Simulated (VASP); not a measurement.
# IrO2 (P4_2/mnm) in VASP: vibrations by perturbation theory with PBEsol

Aim: the vibrations by perturbation theory of IrO2 with PBEsol.

Everything below comes from runs of VASP 6.6.1. Logs are shortened: lines on timing, memory, paths and dates and some standing lists are left out, and cuts for length are marked.

**1. The cell of the first run**

Symmetry: P4_2/mnm, No. 136, tetragonal system. Conventional cell: a = 4.396 Å, b = 4.396 Å, c = 3.133 Å, α = 90.00°, β = 90.00°, γ = 90.00°. Within 2.6 Å of O (site symmetry m2m) lie 3 Ir at 1.92 to 1.96 Å and 1 O at 2.37 Å. Ir (site symmetry mmm) has 6 O at 1.92 to 1.96 Å within 2.6 Å.

**2. Vibrations by perturbation theory, PBEsol (10.09 Å³/atom, zone-centre modes at volume x 0.96)**

INCAR reads:

```
ALGO = Normal ; EDIFF = 1E-8
ENCUT = 520 ; GGA = PS
IBRION = 8 ; ISIF = 2
ISMEAR = 1 ; KPAR = 4
LASPH = T ; LCHARG = T
LREAL = F ; LWAVE = F
NBANDS = 30 ; NELM = 60
NSW = 1 ; PREC = Accurate
SIGMA = 0.2
```

KPOINTS reads:

```
k-points
0
Gamma
  8 8 12
```

POSCAR reads:

```
IrO2
1.0
    4.3957016746      0.0000000000      0.0000000000
    0.0000000000      4.3957016746      0.0000000000
    0.0000000000      0.0000000000      3.1326568583
O Ir
4 2
Direct
    0.3093691393      0.3093691393      0.0000000000
    0.1906308607      0.8093691393      0.5000000000
    0.6906308607      0.6906308607      0.0000000000
    0.8093691393      0.1906308607      0.5000000000
    0.0000000000      0.0000000000      0.0000000000
    0.5000000000      0.5000000000      0.5000000000
```

Potentials or basis: VASP PAW PBE potentials, release 64 (O, Ir).

Run with:

```bash
$ cat potpaw_PBE.64/O/POTCAR potpaw_PBE.64/Ir/POTCAR > POTCAR
$ mpirun -np 4 vasp_std > vasp.out
```

OUTCAR:

```text
EDIFF = 1E-8
   ENCUT = 520
   GGA = PS
   IBRION = 8
   ISIF = 2
   ISMEAR = 1
   LASPH = T
   LREAL = F
   NELM = 60
   NSW = 1
   PREC = Accurate

 ion  position               nearest neighbor table
   1  0.309  0.309  0.000-   5 1.92   6 1.96   6 1.96
   2  0.191  0.809  0.500-   6 1.92   5 1.96   5 1.96
   3  0.691  0.691  0.000-   5 1.92   6 1.96   6 1.96
   4  0.809  0.191  0.500-   6 1.92   5 1.96   5 1.96
   5  0.000  0.000  0.000-   1 1.92   3 1.92   2 1.96   4 1.96   2 1.96   4 1.96
   6  0.500  0.500  0.500-   2 1.92   4 1.92   3 1.96   1 1.96   1 1.96   3 1.96

  LATTYP: Found a simple tetragonal cell.
 ALAT       =     4.3957016746
 C/A-ratio  =     0.7126636633

  Lattice vectors:

 A1 = (   4.3957016746,   0.0000000000,   0.0000000000)
 A2 = (   0.0000000000,   4.3957016746,   0.0000000000)
 A3 = (   0.0000000000,   0.0000000000,   3.1326568583)

Analysis of symmetry for initial positions (statically):
=====================================================================
 Subroutine PRICEL returns:
 Original cell was already a primitive cell.

 Routine SETGRP: Setting up the symmetry group for a
 simple tetragonal supercell.

 Subroutine GETGRP returns: Found 16 space group operations
 (whereof  8 operations were pure point group operations)
 out of a pool of 16 trial point group operations.

The static configuration has the point symmetry D_2h.
 The point group associated with its full space group is D_4h.

Analysis of symmetry for dynamics (positions and initial velocities):
=====================================================================
 Subroutine PRICEL returns:
 Original cell was already a primitive cell.

 Routine SETGRP: Setting up the symmetry group for a
 simple tetragonal supercell.

 Subroutine GETGRP returns: Found 16 space group operations
 (whereof  8 operations were pure point group operations)
 out of a pool of 16 trial point group operations.

The dynamic configuration has the point symmetry D_2h.
 The point group associated with its full space group is D_4h.

 Subroutine INISYM returns: Found 16 space group operations
 (whereof  8 operations are pure point group operations),
 and found     1 'primitive' translations

----------------------------------------------------------------------------------------

                                     Primitive cell

  volume of cell :      60.5298

  direct lattice vectors                    reciprocal lattice vectors
     4.395701675  0.000000000  0.000000000     0.227494965  0.000000000  0.000000000
     0.000000000  4.395701675  0.000000000     0.000000000  0.227494965  0.000000000
     0.000000000  0.000000000  3.132656858     0.000000000  0.000000000  0.319217854

  length of vectors
     4.395701675  4.395701675  3.132656858     0.227494965  0.227494965  0.319217854

  position of ions in fractional coordinates (direct lattice)
     0.309369139  0.309369139  0.000000000
     0.190630861  0.809369139  0.500000000
     0.690630861  0.690630861  0.000000000
     0.809369139  0.190630861  0.500000000
     0.000000000  0.000000000  0.000000000
     0.500000000  0.500000000  0.500000000

[... 140 lines left out ...]
      1     -14.8925      2.00000
      2     -13.5722      2.00000
      3     -12.2483      2.00000
      4     -12.2483      2.00000
      5      -3.6138      2.00000
      6      -3.4109      2.00000
[... 781 lines left out ...]
     29      17.1645      0.00000
     30      17.1645      0.00000

 [... further k-points ...]

------------------------ aborting loop because EDIFF is reached ----------------------------------------

  FORCE on cell =-STRESS in cart. coord.  units (eV):
  Direction    XX          YY          ZZ          XY          YZ          ZX
  --------------------------------------------------------------------------------------
  -------------------------------------------------------------------------------------
  Total        6.1501046      6.1501046      6.6484416      0.0000000      0.0000000      0.0000000
  in kB      162.7885441    162.7885441    175.9791400      0.0000000      0.0000000      0.0000000
  external PRESSURE =     167.1854094 kB  Pullay stress =       0.0000000 kB

 VOLUME and BASIS-vectors are now :
 -----------------------------------------------------------------------------
  energy-cutoff  :      520.00
  volume of cell :       60.53
      direct lattice vectors                 reciprocal lattice vectors
     4.395701675  0.000000000  0.000000000     0.227494965  0.000000000  0.000000000
     0.000000000  4.395701675  0.000000000     0.000000000  0.227494965  0.000000000
     0.000000000  0.000000000  3.132656858     0.000000000  0.000000000  0.319217854

 POSITION                                       TOTAL-FORCE (eV/Angst)
 -----------------------------------------------------------------------------------
      1.35989      1.35989      0.00000         0.000692      0.000692      0.000000
      0.83796      3.55775      1.56633        -0.000692      0.000692      0.000000
      3.03581      3.03581      0.00000        -0.000692     -0.000692      0.000000
      3.55775      0.83796      1.56633         0.000692     -0.000692      0.000000
      0.00000      0.00000      0.00000         0.000000      0.000000      0.000000
      2.19785      2.19785      1.56633         0.000000      0.000000      0.000000
 -----------------------------------------------------------------------------------
    total drift:                                0.000000      0.000000      0.000000

  FREE ENERGIE OF THE ION-ELECTRON SYSTEM (eV)
  ---------------------------------------------------
  free  energy   TOTEN  =       -45.3978302771 eV

  energy  without entropy=      -45.4017578931  energy(sigma->0) =      -45.39913948

[... ionic steps 2 to 15 ...]

--------------------------------------- Ionic step       16  -------------------------------------------

------------------------ aborting loop because EDIFF is reached ----------------------------------------

[... ionic steps 17 to 17 ...]

--------------------------------------- Ionic step       18  -------------------------------------------

 Free energy of the ion-electron system (eV)
  ---------------------------------------------------
  ---------------------------------------------------
  free energy    TOTEN  =        -0.17524869 eV

  energy without entropy =       -0.17524869

------------------------ aborting loop because EDIFF is reached ----------------------------------------

 INTERNAL STRAIN TENSOR  FOR ION    5  DIRECTION 3   (eV/Angst):
 -----------------------------------------------------------------------------
     0.01349 -0.00706  0.00000
    -0.00706  0.01349  0.00000
     0.00000  0.00000  0.01593

 INTERNAL STRAIN TENSOR FOR ION    6 for displacements in x,y,z  (eV/Angst):
          X           Y           Z          XY          YZ          ZX
  --------------------------------------------------------------------------------
  x     0.00000     0.00000     0.00000     0.00000     0.00000     0.00000
  y     0.00000     0.00000     0.00000     0.00000     0.00000     0.00000
  z     0.00000     0.00000     0.00000     0.00000     0.00000     0.00000

 SECOND DERIVATIVES (NOT SYMMETRIZED)
 ------------------------------------
               1X          1Y          1Z          2X          2Y          2Z          3X          3Y          3Z          4X          4Y          4Z          5X          5Y          5Z          6X          6Y          6Z
  1X   -22.544062  -16.563650    0.000000    0.306648   -1.020123    0.000000   -0.146566    1.328938    0.000000    1.709686    1.021397    0.000000    8.895794    7.663028    0.000000   11.778500    7.570409    0.000000
  1Y   -16.563650  -22.544062    0.000000    1.021397    1.709686    0.000000    1.328938   -0.146566    0.000000   -1.020123    0.306648    0.000000    7.663028    8.895794    0.000000    7.570409   11.778500    0.000000
  1Z     0.000000    0.000000  -27.139715    0.000000    0.000000    1.242390    0.000000    0.000000   -3.929300    0.000000    0.000000    1.242390    0.000000    0.000000    6.618536    0.000000    0.000000   21.965699
  2X     0.306648    1.020123    0.000000  -22.544062   16.563650    0.000000    1.709686   -1.021397    0.000000   -0.146566   -1.328938    0.000000   11.778500   -7.570409    0.000000    8.895794   -7.663028    0.000000
  2Y    -1.021397    1.709686    0.000000   16.563650  -22.544062    0.000000    1.020123    0.306648    0.000000   -1.328938   -0.146566    0.000000   -7.570409   11.778500    0.000000   -7.663028    8.895794    0.000000
  2Z     0.000000    0.000000    1.242390    0.000000    0.000000  -27.139715    0.000000    0.000000    1.242390    0.000000    0.000000   -3.929300    0.000000    0.000000   21.965699    0.000000    0.000000    6.618536
  3X    -0.146566    1.328938    0.000000    1.709686    1.021397    0.000000  -22.544062  -16.563650    0.000000    0.306648   -1.020123    0.000000    8.895794    7.663028    0.000000   11.778500    7.570409    0.000000
  3Y     1.328938   -0.146566    0.000000   -1.020123    0.306648    0.000000  -16.563650  -22.544062    0.000000    1.021397    1.709686    0.000000    7.663028    8.895794    0.000000    7.570409   11.778500    0.000000
  3Z     0.000000    0.000000   -3.929300    0.000000    0.000000    1.242390    0.000000    0.000000  -27.139715    0.000000    0.000000    1.242390    0.000000    0.000000    6.618536    0.000000    0.000000   21.965699
  4X     1.709686   -1.021397    0.000000   -0.146566   -1.328938    0.000000    0.306648    1.020123    0.000000  -22.544062   16.563650    0.000000   11.778500   -7.570409    0.000000    8.895794   -7.663028    0.000000
  4Y     1.020123    0.306648    0.000000   -1.328938   -0.146566    0.000000   -1.021397    1.709686    0.000000   16.563650  -22.544062    0.000000   -7.570409   11.778500    0.000000   -7.663028    8.895794    0.000000
  4Z     0.000000    0.000000    1.242390    0.000000    0.000000   -3.929300    0.000000    0.000000    1.242390    0.000000    0.000000  -27.139715    0.000000    0.000000   21.965699    0.000000    0.000000    6.618536
  5X     8.868085    7.640884    0.000000   11.793353   -7.565735    0.000000    8.868085    7.640884    0.000000   11.793353   -7.565735    0.000000  -44.976540   -0.150242    0.000000    3.653665   -0.000056    0.000000
  5Y     7.640884    8.868085    0.000000   -7.565735   11.793353    0.000000    7.640884    8.868085    0.000000   -7.565735   11.793353    0.000000   -0.150242  -44.976540    0.000000   -0.000056    3.653665    0.000000
  5Z     0.000000    0.000000    6.618891    0.000000    0.000000   21.962244    0.000000    0.000000    6.618891    0.000000    0.000000   21.962244    0.000000    0.000000  -49.264396    0.000000    0.000000   -7.897874
  6X    11.793353    7.565735    0.000000    8.868085   -7.640884    0.000000   11.793353    7.565735    0.000000    8.868085   -7.640884    0.000000    3.653665    0.000056    0.000000  -44.976540    0.150242    0.000000
  6Y     7.565735   11.793353    0.000000   -7.640884    8.868085    0.000000    7.565735   11.793353    0.000000   -7.640884    8.868085    0.000000    0.000056    3.653665    0.000000    0.150242  -44.976540    0.000000
  6Z     0.000000    0.000000   21.962244    0.000000    0.000000    6.618891    0.000000    0.000000   21.962244    0.000000    0.000000    6.618891    0.000000    0.000000   -7.897874    0.000000    0.000000  -49.264396

 Eigenvectors and eigenvalues of the dynamical matrix
 ----------------------------------------------------

   1 f  =   25.003684 THz   157.102778 2PiTHz  834.033115 cm-1   103.406881 meV
             X         Y         Z           dx          dy          dz
      1.359894  1.359894  0.000000     0.353553    0.353553   -0.000000
      0.837956  3.557745  1.566328    -0.353553    0.353553   -0.000000
      3.035807  3.035807  0.000000    -0.353553   -0.353553    0.000000
      3.557745  0.837956  1.566328     0.353553   -0.353553    0.000000
      0.000000  0.000000  0.000000     0.000000   -0.000000    0.000000
      2.197851  2.197851  1.566328     0.000000   -0.000000   -0.000000
[... 145 lines left out ...]
  18 f/i=    0.005599 THz     0.035181 2PiTHz    0.186769 cm-1     0.023156 meV
             X         Y         Z           dx          dy          dz
      1.359894  1.359894  0.000000     0.188916   -0.003329   -0.000000
      0.837956  3.557745  1.566328     0.188910   -0.003012   -0.000000
      3.035807  3.035807  0.000000     0.188916   -0.003329   -0.000000
      3.557745  0.837956  1.566328     0.188910   -0.003012   -0.000000
      0.000000  0.000000  0.000000     0.654581   -0.010682   -0.000000
      2.197851  2.197851  1.566328     0.654591   -0.011287   -0.000000

--------------------------------------------------------------------------------------------------------

 ELASTIC MODULI CONTR FROM IONIC RELAXATION (kBar)
 Direction    XX          YY          ZZ          XY          YZ          ZX
 --------------------------------------------------------------------------------
 XX        -371.4919    -89.7419    547.0461      0.0000      0.0000      0.0000
 YY         -89.7419   -371.4919    547.0461      0.0000      0.0000      0.0000
 ZZ         547.0461    547.0461  -1297.6472     -0.0000     -0.0000     -0.0000
 XY           0.0000      0.0000      0.0000   -101.6902      0.0000     -0.0000
 YZ           0.0000      0.0000     -0.0000      0.0000  -1031.7334     -0.0000
 ZX           0.0000      0.0000     -0.0000     -0.0000     -0.0000   -967.6744
 --------------------------------------------------------------------------------
```

Run time: 8.3 min. Hardware: 4 MPI ranks of Intel Xeon Platinum 8488C (Sapphire Rapids), shared host; peak memory 0.84 GiB.

What came out:

```
Highest phonon frequency at Γ, LO-TO splitting left out : 834 cm⁻¹
```

Phonon frequencies in cm⁻¹ (negative: imaginary):
```csv
q point,frequencies
"(0.000, 0.000, 0.000)",0 0 0 134 193 256 256 368 372 372 628 628 753 769 821 834 834 834
```

Caveat: the cell differs from its parent crystal (zone-centre modes at volume x 0.96); the cell stands under pressure or tension, which shifts response properties; the PAW data sets were made with another functional, which shifts forces and pressure a little; spin-orbit coupling is left out, which moves the levels of the heavy elements.
